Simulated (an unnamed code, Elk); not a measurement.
**NbN: computed DOS**

```xyz
2
Lattice="2.9400 0.0000 0.0000 -1.4700 2.5461 0.0000 0.0000 0.0000 2.7900" Properties=species:S:1:pos:R:3 pbc="T T T"
Nb    0.0000    0.0000    1.3950
N     1.4700    0.8487    0.0000
```

The geometry is COD entry 1539262, unchecked; take it as a test cell.

The calculation used DFT, PBE, all-electron APW+lo, Dirac cores, scalar-relativistic bands in Elk 11.2.3 with local patches.

The runs use a Γ-centred 11×11×10 k mesh, Fermi–Dirac smearing of 0.0272 eV, R·Kmax = 8 on the mean sphere radius, lmax = 10, no spin polarisation; the unnamed code's LAPW agrees with Elk's plain run of this crystal in finding no gap (where the two part, Elk's levels and gaps are left out).

**Question.** Which of the resolved shells contributes most within 0.3 eV of the Fermi level?

**Answer.** Nb d, with 54 % of all states there; N p follows with 5 %.

**Question.** Tabulate the density of states.

**Answer.** States per eV and cell, averaged over 0.6 eV, from -8.4 to 6.4 eV, with energies (bin centres) from the Fermi level; empty bins are left out. The partial columns, the largest 4 alone, are parts inside the muffin-tin spheres by angular momentum, or the part between the spheres (interstitial), summed over atoms of an element.
| E (eV) | total | Nb d | interstitial | N p | Nb p |
| --- | --- | --- | --- | --- | --- |
| -8.2 | 0.02 | 0.01 | 0.01 | 0.01 | 0.00 |
| -7.6 | 0.48 | 0.09 | 0.21 | 0.16 | 0.01 |
| -7.1 | 1.73 | 0.30 | 0.73 | 0.58 | 0.04 |
| -6.5 | 1.14 | 0.20 | 0.45 | 0.40 | 0.03 |
| -5.9 | 0.91 | 0.18 | 0.33 | 0.35 | 0.02 |
| -5.3 | 1.27 | 0.24 | 0.45 | 0.51 | 0.04 |
| -4.8 | 1.99 | 0.37 | 0.66 | 0.86 | 0.06 |
| -4.2 | 2.20 | 0.40 | 0.71 | 0.99 | 0.07 |
| -3.6 | 0.62 | 0.11 | 0.20 | 0.27 | 0.03 |
| -3.0 | 0.19 | 0.08 | 0.06 | 0.04 | 0.00 |
| -2.4 | 0.48 | 0.23 | 0.16 | 0.07 | 0.01 |
| -1.9 | 0.57 | 0.30 | 0.19 | 0.06 | 0.01 |
| -1.3 | 1.10 | 0.59 | 0.40 | 0.06 | 0.03 |
| -0.7 | 0.85 | 0.43 | 0.32 | 0.05 | 0.04 |
| -0.1 | 0.34 | 0.17 | 0.13 | 0.02 | 0.02 |
| 0.5 | 0.16 | 0.12 | 0.04 | 0.00 | 0.00 |
| 1.0 | 0.39 | 0.27 | 0.09 | 0.02 | 0.00 |
| 1.6 | 0.96 | 0.61 | 0.22 | 0.09 | 0.01 |
| 2.2 | 1.35 | 0.86 | 0.29 | 0.15 | 0.01 |
| 2.8 | 1.86 | 1.20 | 0.37 | 0.20 | 0.01 |
| 3.3 | 1.46 | 0.96 | 0.27 | 0.14 | 0.01 |
| 3.9 | 2.03 | 1.36 | 0.34 | 0.21 | 0.01 |
| 4.5 | 2.00 | 1.32 | 0.31 | 0.26 | 0.01 |
| 5.1 | 1.50 | 0.95 | 0.22 | 0.27 | 0.01 |
| 5.7 | 1.23 | 0.72 | 0.18 | 0.29 | 0.01 |
| 6.2 | 0.83 | 0.43 | 0.12 | 0.23 | 0.01 |

Wall time with 2 atoms in the input: unnamed code, 85 s, on one thread (processor not recorded). The unnamed code was a development build.
